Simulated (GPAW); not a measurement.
# HgSe (F-43m) in GPAW: notebook

Aim: see how the results for HgSe move with the level of theory and the settings. Levels: BLYP+D3, BP86, WC, PBE+D3(BJ). Tasks: equation of state.

Everything below comes from runs of GPAW 26.7.0. Logs are shortened: lines on timing, memory, paths and dates and some standing lists are left out, and cuts for length are marked. The log counts tension as positive stress, the text compression.

**The experiment to reproduce.**

“The pseudo-binary mercury chalcogenide alloy HgSe0.7S0.3 at high pressure: a mechanism of the zinc blende/cinnabar reconstructive phase transition”, 2002, arxiv:cond-mat/0209548 quotes, for a bulk crystal of HgSe: bulk modulus 51.6 ± 0.2 GPa.

How close the calculation comes is told below.

## 1. The crystal as given

Symmetry: F-43m, No. 216, cubic system. The conventional cell has a = 6.078 Å, b = 6.078 Å, c = 6.078 Å, α = 90.00°, β = 90.00°, γ = 90.00°. Around Hg (site symmetry -43m) lie 4 Se at 2.63 Å. Se (site symmetry -43m) is surrounded by 4 Hg at 2.63 Å.

## 2. Equation of state, BLYP+D3

Contents of run.py:

```python
from ase import Atoms
from ase.calculators.mixing import SumCalculator
from ase.eos import EquationOfState
from ase.io import Trajectory
from ase.units import GPa
from dftd3.ase import DFTD3
from gpaw import GPAW, PW, setup_paths

setup_paths.insert(0, '.')

atoms = Atoms(['Hg', 'Se'],
              cell=[[0.0, 3.039, 3.039],
                    [3.039, 0.0, 3.039],
                    [3.039, 3.039, 0.0]],
              scaled_positions=[[0.0, 0.0, 0.0],
                                [0.75, 0.75, 0.75]],
              pbc=True)

traj = Trajectory('eos.traj', 'w')
volumes, energies = [], []
for x in [0.94, 0.96, 0.98, 1.0, 1.02, 1.04, 1.06]:
    a = atoms.copy()
    a.set_cell(atoms.cell * x**(1 / 3), scale_atoms=True)
    calc = GPAW(mode=PW(600),
                xc='BLYP',
                kpts={'size': (6, 6, 6), 'gamma': True},
                occupations={'name': 'fermi-dirac', 'width': 0.05},
                nbands=18,
                convergence={'density': 1e-05, 'energy': 1e-05},
                eigensolver='davidson',
                maxiter=150,
                txt=f'eos-{x:.2f}.txt')
    a.calc = SumCalculator([calc, DFTD3(method='blyp', damping='d3zero')])
    energies.append(a.get_potential_energy())
    volumes.append(a.get_volume())
    p = -a.get_stress()[:3].mean() / GPa
    calc.write(f'eos-{x:.2f}.gpw')
    traj.write(a)
    print(f'{x:.2f} {volumes[-1]:10.4f} A^3 {energies[-1]:14.6f} eV {p:9.3f} GPa', flush=True)

v0, e0, B = EquationOfState(volumes, energies, eos='birchmurnaghan').fit()
print(f'V0 = {v0:.4f} A^3, E0 = {e0:.6f} eV, B0 = {B / GPa:.2f} GPa')
```

Potentials or basis: PAW data sets generated in the run's folder for this functional, pw.

On the command line:

```
$ gpaw-setup -f BLYP Hg Se
$ OMP_NUM_THREADS=1 python run.py
```

The log of the run:

```text
__  _  _
 | _ |_)|_||  |
 |__||  | ||/\| - 26.7.0

Input parameters:
  mode=PW(ecut=600.0),
  convergence={'density': 1e-05, 'energy': 1e-05},
  eigensolver=Davidson(niter=2),
  kpts=MonkhorstPack(size=(6, 6, 6), gamma=True),
  maxiter=150,
  nbands=18,
  occupations=Occupations(name='fermi-dirac', width=0.05),
  xc=XC(name='BLYP')

Diagonalizing LCAO Hamiltonian
Converting LCAO to pw mode

                     Se

       Hg

Atoms  # Å, Bohr magnetons
|   | symbol |        x |        y |        z |    initial magnetic moments |
|---|--------|----------|----------|----------|-----------------------------|
| 0 |     Hg | 0.000000 | 0.000000 | 0.000000 | ( 0.0000,  0.0000,  0.0000) |
| 1 |     Se | 4.496891 | 4.496891 | 4.496891 | ( 0.0000,  0.0000,  0.0000) |

Unit cell  # Å
| periodic |        x |        y |        z |  lengths |    angles |
|----------|----------|----------|----------|----------|-----------|
|      yes | 0.000000 | 2.997927 | 2.997927 | 4.239710 | 60.000000 |
|      yes | 2.997927 | 0.000000 | 2.997927 | 4.239710 | 60.000000 |
|      yes | 2.997927 | 2.997927 | 0.000000 | 4.239710 | 60.000000 |

Number of symmetries: 24
Symmetry operations  # r_c * U_cc + t_c -> r_c
|    | kind |            matrix            |
|----|------|------------------------------|
|  0 |  E   |  1, 0, 0,  0, 1, 0,  0, 0, 1 |
|  1 |  σ   |  1, 0, 0,  0, 0, 1,  0, 1, 0 |
|  2 |  σ   |  1, 0,-1,  0, 1,-1,  0, 0,-1 |
|  3 |  C3  |  1, 0,-1,  0, 0,-1,  0, 1,-1 |
|  4 |  C3  |  1,-1, 0,  0,-1, 1,  0,-1, 0 |
|  5 |  σ   |  1,-1, 0,  0,-1, 0,  0,-1, 1 |
|  6 |  σ   |  0, 1, 0,  1, 0, 0,  0, 0, 1 |
|  7 |  C3  |  0, 1, 0,  0, 0, 1,  1, 0, 0 |
|  8 |  C2  |  0, 1,-1,  1, 0,-1,  0, 0,-1 |
|  9 |  S4  |  0, 1,-1,  0, 0,-1,  1, 0,-1 |
| 10 |  C3  |  0, 0, 1,  1, 0, 0,  0, 1, 0 |
| 11 |  σ   |  0, 0, 1,  0, 1, 0,  1, 0, 0 |
| 12 |  S4  |  0, 0,-1,  1, 0,-1,  0, 1,-1 |
| 13 |  C3  |  0, 0,-1,  0, 1,-1,  1, 0,-1 |
| 14 |  S4  |  0,-1, 1,  1,-1, 0,  0,-1, 0 |
| 15 |  C2  |  0,-1, 1,  0,-1, 0,  1,-1, 0 |
| 16 |  C3  |  0,-1, 0,  1,-1, 0,  0,-1, 1 |
| 17 |  S4  |  0,-1, 0,  0,-1, 1,  1,-1, 0 |
| 18 |  S4  | -1, 1, 0, -1, 0, 1, -1, 0, 0 |
| 19 |  C3  | -1, 1, 0, -1, 0, 0, -1, 0, 1 |
| 20 |  C3  | -1, 0, 1, -1, 1, 0, -1, 0, 0 |
| 21 |  S4  | -1, 0, 1, -1, 0, 0, -1, 1, 0 |
| 22 |  σ   | -1, 0, 0, -1, 1, 0, -1, 0, 1 |
| 23 |  C2  | -1, 0, 0, -1, 0, 1, -1, 1, 0 |

BZ-sampling:
  Number of BZ points: 216
  Number of IBZ points: 16

  Monkhorst-Pack size: [6, 6, 6]
  Monkhorst-Pack shift: [0.08333333333333333, 0.08333333333333333, 0.08333333333333333]

K-points  # in reciprocal-cell coordinates
|     |                                coordinates |     weight |
|-----|--------------------------------------------|------------|
|   0 | (  0.00000000,   0.00000000,   0.00000000) | 0.00462963 |
|   1 | (  0.16666667,   0.16666667,   0.00000000) | 0.02777778 |
|   2 | (  0.16666667,   0.16666667,   0.16666667) | 0.03703704 |
|   3 | (  0.33333333,   0.16666667,   0.16666667) | 0.05555556 |
|   4 | (  0.33333333,   0.33333333,  -0.33333333) | 0.05555556 |
|   5 | (  0.33333333,   0.33333333,   0.00000000) | 0.02777778 |
|   6 | (  0.33333333,   0.33333333,   0.16666667) | 0.11111111 |
|   7 | (  0.33333333,   0.33333333,   0.33333333) | 0.03703704 |
|   8 | (  0.50000000,   0.33333333,  -0.33333333) | 0.11111111 |
|   9 | (  0.50000000,   0.33333333,  -0.16666667) | 0.05555556 |
| ... |                                            |            |
|  15 | (  0.50000000,   0.50000000,   0.50000000) | 0.01851852 |

Plane wave coefficients: 1820
Cutoff: 600.0 eV

Spin-components: 1 (collinear spins)
Bands:           18
Projectors:      11
Spin-degeneracy: 2
Datatype:        complex128

Parallelization:
  kpt:    1
  domain: 1
  band:   1

Density:
  Valence electrons: 24.0
  Components: 1
  Grid points: [24 24 24]
  Charge: 0.0  # |e|

Potential:
  Grid points: [24 24 24]

species:
  Hg:
    name:    Mercury
    Z:       80.0
    valence: 18
    core:    62
    charge:  0.0  # [|e|]
    compensation charges:
      type: gauss
      rc: 0.41  # [Å]
      lmax: 2
    cutoffs:
      filter: 2.17  # [Å]
      core: 2.06  # [Å]
    projectors
    | kind |    occ | energy [eV] | rcut [Å] |
    |------|--------|-------------|----------|
    |   6s |  2.000 |      -6.756 |    1.307 |
    |   5p |  6.000 |     -66.439 |    1.291 |
    |   6p |  0.000 |      -1.094 |    1.291 |
    |   5d | 10.000 |      -9.734 |    1.302 |
    |    s |        |      20.455 |    1.307 |
    |    d |        |      17.477 |    1.302 |

    Using partial waves for Hg as LCAO basis

  Se:
    name:    Selenium
    Z:       34.0
    valence: 6
    core:    28
    charge:  0.0  # [|e|]
    compensation charges:
      type: gauss
      rc: 0.27  # [Å]
      lmax: 2
    cutoffs:
      filter: 1.77  # [Å]
      core: 2.67  # [Å]
    projectors
    | kind |    occ | energy [eV] | rcut [Å] |
    |------|--------|-------------|----------|
    |   4s |  2.000 |     -17.183 |    0.847 |
    |   4p |  4.000 |      -6.370 |    1.005 |
    |    s |        |      10.028 |    0.847 |
    |    p |        |      20.842 |    1.005 |
    |    d |        |       0.000 |    0.847 |

    Using partial waves for Se as LCAO basis

Reference energy: -599298.790070  # eV

eigensolver:
  Davidson
  Converge bands: occupied
  niter=2

density mixing:
  MSR1-Mixer
  Pratt-step length: 0.05
  Maximum mixing coefficient: 0.75
  Old densities: 10
  SVD Regularization: 0.005
  Good broyden scale: 1.0
  Trust region scale: 1.0
  Backstep threshold: 4.0
  History deletion threshold: 6.0
  Fourier metric: weight=20.0, sigma=0.015

occupation numbers:
  Fermi-Dirac:
    width: 0.0500  # eV

poisson solver:
  ecut: 4800.0  # eV

xc functional:
  name: BLYP with 2 nearest neighbor stencil

convergence criteria:
- Maximum integral of absolute [dens]ity change: 1e-05 electrons / valence electron
- Maximum [total energy] change in last 3 cyles: 1e-05 eV / valence electron
- Maximum integral of absolute [eigenst]ate change: 4e-08 eV^2 / valence electron
maximum number of iterations: 150

SCF iterations
|iter     | |      energy | eigst |  dens |
|---------|-|-------------|-------|-------|
|iter:   1| |   -3.781952 | -0.13 |       |
|iter:   2| |   -3.733942 | -1.22 | -1.35 |
|iter:   3| |   -3.589493 | -1.51 | -1.39 |
|iter:   4| |   -3.586573 | -2.38 | -1.92 |
|iter:   5| |   -3.591044 | -3.00 | -2.27 |
|iter:   6| |   -3.591693 | -3.70 | -2.95 |
|iter:   7| |   -3.591740 | -4.64 | -3.62 |
|iter:   8| |   -3.591743c| -5.48 | -4.31 |
|iter:   9| |   -3.591744c| -6.22 | -4.88 |
|iter:  10| |   -3.591744c| -7.10 | -5.62c|
|iter:  11| |   -3.591744c| -7.78c| -6.11c|

Converged in 11 steps
Energy contributions relative to reference atoms: (reference = -599298.790070)

Energy contributions:
  Kinetic:          47.533357
  Coulomb:         -40.078918
  Zero:             -2.263711
  External:          0.000000
  Xc:               -8.781991
  Entropy:          -0.000963
  Spinorbit:         0.000000
  ----------------------------
  Free energy:      -3.592226
  Extrapolated:     -3.591744

dipole moment: (-17.240839, -17.240839, -17.240839)  # |e|*Ang

Fermi level: 5.417
Eigenvalues  # (at kpt = [0.000, 0.000, 0.000])
| band index |      eig [eV] | occ [0-2] |
|------------|---------------|-----------|
|          0 |       -57.851 |     2.000 |
|        ... |               |           |
|          5 |        -2.166 |     2.000 |
|          6 |        -2.166 |     2.000 |
|          7 |        -1.384 |     2.000 |
|          8 |        -1.384 |     2.000 |
|          9 |         4.531 |     2.000 |
|         10 |         5.380 |     1.350 |
|         11 |         5.380 |     1.350 |
|         12 |         5.380 |     1.350 |
|         13 |        10.877 |     0.000 |
|         14 |        10.877 |     0.000 |
|         15 |        10.877 |     0.000 |
|         16 |        14.250 |     0.000 |
|         17 |        17.196 |     0.000 |

No gap
No difference between direct/indirect transitions

Stress tensor  # eV/Ang^3
|         x |         y |         z |
|-----------|-----------|-----------|
| -0.074336 | -0.000000 |  0.000000 |
| -0.000000 | -0.074336 |  0.000000 |
|  0.000000 |  0.000000 | -0.074336 |

# Writing to eos-0.96.gpw (mode='')
```

It took 74 s on 1 thread of Arm Neoverse V1, shared host; peak memory 0.23 GiB.

Results:

* Equilibrium volume: 29.68 Å³/atom (rough: see the caveat)
* Bulk modulus: 46 GPa (rough)

Energy against volume, from the lowest point:
```tsv
volume (Å³/atom)	energy (meV/atom)
26.383	67.70
26.944	44.55
27.505	26.81
28.067	14.09
28.628	5.74
29.189	1.17
29.751	0.00
```

Caveat: the minimum lies near or beyond the end of the volumes run.

## 3. Equation of state, BP86

Contents of run.py:

```python
from ase.eos import EquationOfState
from ase.io import Trajectory, read
from ase.units import GPa
from gpaw import GPAW, PW, setup_paths

setup_paths.insert(0, '.')

atoms = read('HgSe.cif')

traj = Trajectory('eos.traj', 'w')
volumes, energies = [], []
for x in [0.94, 0.96, 0.98, 1.0, 1.02, 1.04, 1.06]:
    a = atoms.copy()
    a.set_cell(atoms.cell * x**(1 / 3), scale_atoms=True)
    calc = GPAW(mode=PW(600),
                xc='GGA_X_B88+GGA_C_P86',
                kpts={'size': (6, 6, 6), 'gamma': True},
                occupations={'name': 'fermi-dirac', 'width': 0.05},
                nbands=18,
                convergence={'density': 1e-05, 'energy': 1e-05},
                maxiter=150,
                txt=f'eos-{x:.2f}.txt')
    a.calc = calc
    energies.append(a.get_potential_energy(force_consistent=True))
    volumes.append(a.get_volume())
    p = -a.get_stress()[:3].mean() / GPa
    calc.write(f'eos-{x:.2f}.gpw')
    traj.write(a)
    print(f'{x:.2f} {volumes[-1]:10.4f} A^3 {energies[-1]:14.6f} eV {p:9.3f} GPa', flush=True)

v0, e0, B = EquationOfState(volumes, energies, eos='birchmurnaghan').fit()
print(f'V0 = {v0:.4f} A^3, E0 = {e0:.6f} eV, B0 = {B / GPa:.2f} GPa')
```

Contents of HgSe.cif:

```cif
data_HgSe
_cell_length_a 4.29779502
_cell_length_b 4.29779502
_cell_length_c 4.29779502
_cell_angle_alpha 60.00000000
_cell_angle_beta 60.00000000
_cell_angle_gamma 60.00000000
_space_group_name_H-M_alt 'P1'
_space_group_name_Hall 'P 1'
_space_group_IT_number 1
loop_
_space_group_symop_operation_xyz
'x,y,z'
loop_
_atom_site_label
_atom_site_type_symbol
_atom_site_symmetry_multiplicity
_atom_site_Wyckoff_symbol
_atom_site_fract_x
_atom_site_fract_y
_atom_site_fract_z
_atom_site_occupancy
Hg1 Hg 1 a 0.0000000000 0.0000000000 0.0000000000 1
Se1 Se 1 a 0.7500000000 0.7500000000 0.7500000000 1
```

Potentials or basis: PAW data sets generated in the run's folder for this functional, pw.

On the command line:

```
$ gpaw-setup -f GGA_X_B88+GGA_C_P86 Hg Se
$ OMP_NUM_THREADS=1 python run.py
```

Run time: 78 s. Hardware: 1 thread of Arm Neoverse V1, shared host; peak memory 0.21 GiB.

Results (log left out):

```
Equilibrium volume : 30.98 Å³/atom (rough: see the caveat)
Bulk modulus       : 42 GPa (rough)
```

Energy against volume, from the lowest point:
```csv
volume (Å³/atom),energy (meV/atom)
26.383,117.26
26.944,84.88
27.505,58.35
28.067,37.14
28.628,20.68
29.189,8.43
29.751,0.00
```

Caveat: the minimum lies near or beyond the end of the volumes run. Spin-orbit coupling is left out, which matters for the levels of Hg.

## 4. Equation of state, WC

run.py: that of step 3 with these lines changed.

```diff
@@ -15,3 +15,3 @@
     calc = GPAW(mode=PW(600),
-                xc='GGA_X_B88+GGA_C_P86',
+                xc='WC',
                 kpts={'size': (6, 6, 6), 'gamma': True},
```

HgSe.cif is that of step 3.

On the command line:

```
$ gpaw-setup -f WC Hg Se
$ OMP_NUM_THREADS=1 python run.py
```

It took 80 s on 1 thread of Arm Neoverse V1, shared host; peak memory 0.21 GiB.

The run converged. Its results:

```yaml
Equilibrium_volume: 29.15 Å³/atom
Bulk_modulus: 51 GPa
Pressure_derivative_of_the_bulk_modulus: 5.0
```

Energy against volume, from the lowest point:
```csv
volume (Å³/atom),energy (meV/atom)
26.383,51.14
26.944,31.17
27.505,16.64
28.067,6.93
28.628,1.56
29.189,0.00
29.751,1.87
```

Spin-orbit coupling is left out, which matters for the levels of Hg.

## 5. Equation of state, PBE+D3(BJ)

run.py: that of step 4 with these lines changed.

```diff
@@ -1 +1,4 @@
+import spglib
+from ase import Atoms
+from ase.calculators.mixing import SumCalculator
 from ase.eos import EquationOfState
@@ -3,7 +6,9 @@
 from ase.units import GPa
-from gpaw import GPAW, PW, setup_paths
-
-setup_paths.insert(0, '.')
+from dftd3.ase import DFTD3
+from gpaw import GPAW, PW
 
 atoms = read('HgSe.cif')
+cell, positions, numbers = spglib.find_primitive(
+    (atoms.cell[:], atoms.get_scaled_positions(), atoms.numbers), symprec=1e-4)
+atoms = Atoms(numbers, cell=cell, scaled_positions=positions, pbc=True)
 
@@ -15,3 +20,3 @@
     calc = GPAW(mode=PW(600),
-                xc='WC',
+                xc='PBE',
                 kpts={'size': (6, 6, 6), 'gamma': True},
@@ -22,4 +27,4 @@
                 txt=f'eos-{x:.2f}.txt')
-    a.calc = calc
-    energies.append(a.get_potential_energy(force_consistent=True))
+    a.calc = SumCalculator([calc, DFTD3(method='pbe', damping='d3bj')])
+    energies.append(a.get_potential_energy())
     volumes.append(a.get_volume())
```

Contents of HgSe.cif:

```cif
data_HgSe
_cell_length_a 6.07800000
_cell_length_b 6.07800000
_cell_length_c 6.07800000
_cell_angle_alpha 90.00000000
_cell_angle_beta 90.00000000
_cell_angle_gamma 90.00000000
_space_group_name_H-M_alt 'F-43m'
_space_group_name_Hall 'F -4 2 3'
_space_group_IT_number 216
loop_
_space_group_symop_operation_xyz
'x,y,z'
'y,-x,-z'
'-x,-y,z'
'-y,x,-z'
'x,-y,-z'
'y,x,z'
'-x,y,-z'
'-y,-x,z'
'z,x,y'
'-z,y,-x'
'z,-x,-y'
'-z,-y,x'
'-z,x,-y'
'z,y,x'
'-z,-x,y'
'z,-y,-x'
'y,z,x'
'-x,-z,y'
'-y,z,-x'
'x,-z,-y'
'-y,-z,x'
'x,z,y'
'y,-z,-x'
'-x,z,-y'
'x,y+1/2,z+1/2'
'y,-x+1/2,-z+1/2'
'-x,-y+1/2,z+1/2'
'-y,x+1/2,-z+1/2'
'x,-y+1/2,-z+1/2'
'y,x+1/2,z+1/2'
'-x,y+1/2,-z+1/2'
'-y,-x+1/2,z+1/2'
'z,x+1/2,y+1/2'
'-z,y+1/2,-x+1/2'
'z,-x+1/2,-y+1/2'
'-z,-y+1/2,x+1/2'
'-z,x+1/2,-y+1/2'
'z,y+1/2,x+1/2'
'-z,-x+1/2,y+1/2'
'z,-y+1/2,-x+1/2'
'y,z+1/2,x+1/2'
'-x,-z+1/2,y+1/2'
'-y,z+1/2,-x+1/2'
'x,-z+1/2,-y+1/2'
'-y,-z+1/2,x+1/2'
'x,z+1/2,y+1/2'
'y,-z+1/2,-x+1/2'
'-x,z+1/2,-y+1/2'
'x+1/2,y,z+1/2'
'y+1/2,-x,-z+1/2'
'-x+1/2,-y,z+1/2'
'-y+1/2,x,-z+1/2'
'x+1/2,-y,-z+1/2'
'y+1/2,x,z+1/2'
'-x+1/2,y,-z+1/2'
'-y+1/2,-x,z+1/2'
'z+1/2,x,y+1/2'
'-z+1/2,y,-x+1/2'
'z+1/2,-x,-y+1/2'
'-z+1/2,-y,x+1/2'
'-z+1/2,x,-y+1/2'
'z+1/2,y,x+1/2'
'-z+1/2,-x,y+1/2'
'z+1/2,-y,-x+1/2'
'y+1/2,z,x+1/2'
'-x+1/2,-z,y+1/2'
'-y+1/2,z,-x+1/2'
'x+1/2,-z,-y+1/2'
'-y+1/2,-z,x+1/2'
'x+1/2,z,y+1/2'
'y+1/2,-z,-x+1/2'
'-x+1/2,z,-y+1/2'
'x+1/2,y+1/2,z'
'y+1/2,-x+1/2,-z'
'-x+1/2,-y+1/2,z'
'-y+1/2,x+1/2,-z'
'x+1/2,-y+1/2,-z'
'y+1/2,x+1/2,z'
'-x+1/2,y+1/2,-z'
'-y+1/2,-x+1/2,z'
'z+1/2,x+1/2,y'
'-z+1/2,y+1/2,-x'
'z+1/2,-x+1/2,-y'
'-z+1/2,-y+1/2,x'
'-z+1/2,x+1/2,-y'
'z+1/2,y+1/2,x'
'-z+1/2,-x+1/2,y'
'z+1/2,-y+1/2,-x'
'y+1/2,z+1/2,x'
'-x+1/2,-z+1/2,y'
'-y+1/2,z+1/2,-x'
'x+1/2,-z+1/2,-y'
'-y+1/2,-z+1/2,x'
'x+1/2,z+1/2,y'
'y+1/2,-z+1/2,-x'
'-x+1/2,z+1/2,-y'
loop_
_atom_site_label
_atom_site_type_symbol
_atom_site_symmetry_multiplicity
_atom_site_Wyckoff_symbol
_atom_site_fract_x
_atom_site_fract_y
_atom_site_fract_z
_atom_site_occupancy
Hg1 Hg 4 a 0.0000000000 0.0000000000 0.0000000000 1
Se1 Se 4 c 0.2500000000 0.2500000000 0.2500000000 1
```

Potentials or basis: GPAW PAW data sets (gpaw-data 1.2.1), pw.

On the command line:

```
$ OMP_NUM_THREADS=1 python run.py
```

Run time: 75 s. Hardware: 1 thread of Arm Neoverse V1, shared host; peak memory 0.24 GiB.

The run converged. Its results:

```yaml
Equilibrium_volume: 29.61 Å³/atom
Bulk_modulus: 48 GPa
Pressure_derivative_of_the_bulk_modulus: 5.0
```

Energy against volume, from the lowest point:
```tsv
volume (Å³/atom)	energy (meV/atom)
26.383	66.64
26.944	43.52
27.505	25.97
28.067	13.33
28.628	5.11
29.189	0.80
29.751	0.00
```

The run has no spin-orbit coupling, so splittings on Hg are missing.

## 6. Overview

```tsv
level	potentials or basis	eigensolver	V0 of scaled cells (Å³/atom)	B0 (GPa)
BLYP+D3	PAW data sets generated in the run's folder for this functional, pw	davidson	-	-
BP86	PAW data sets generated in the run's folder for this functional, pw	-	-	-
WC	PAW data sets generated in the run's folder for this functional, pw	-	29.15	51
PBE+D3(BJ)	GPAW PAW data sets (gpaw-data 1.2.1), pw	-	29.61	48
```

Alike in all rows: task equation of state; no spin polarisation; cell as given; k mesh 6 × 6 × 6; cutoff (eV) 600; smearing fermi-dirac 0.05 eV.

Caveats: the minimum lies near or beyond the end of the volumes run (some runs).

Total energies depend on the potentials used, so only differences within one code and one set of settings carry meaning.

## 7. How close it comes

Step 4. Against the measured bulk modulus of HgSe, 51.6 GPa (quoted in “The pseudo-binary mercury chalcogenide alloy HgSe0.7S0.3 at high pressure: a mechanism of the zinc blende/cinnabar reconstructive phase transition”, 2002, arxiv:cond-mat/0209548), the calculated 51 GPa is off by -1.2 %. The fit is for a static lattice scaled at fixed shape and fixed fractional positions.

Step 5. Measured bulk modulus of HgSe: 51.6 GPa (quoted in “The pseudo-binary mercury chalcogenide alloy HgSe0.7S0.3 at high pressure: a mechanism of the zinc blende/cinnabar reconstructive phase transition”, 2002, arxiv:cond-mat/0209548). This calculation gives 48 GPa (-6.2 %). The fit is for a static lattice scaled at fixed shape and fixed fractional positions.
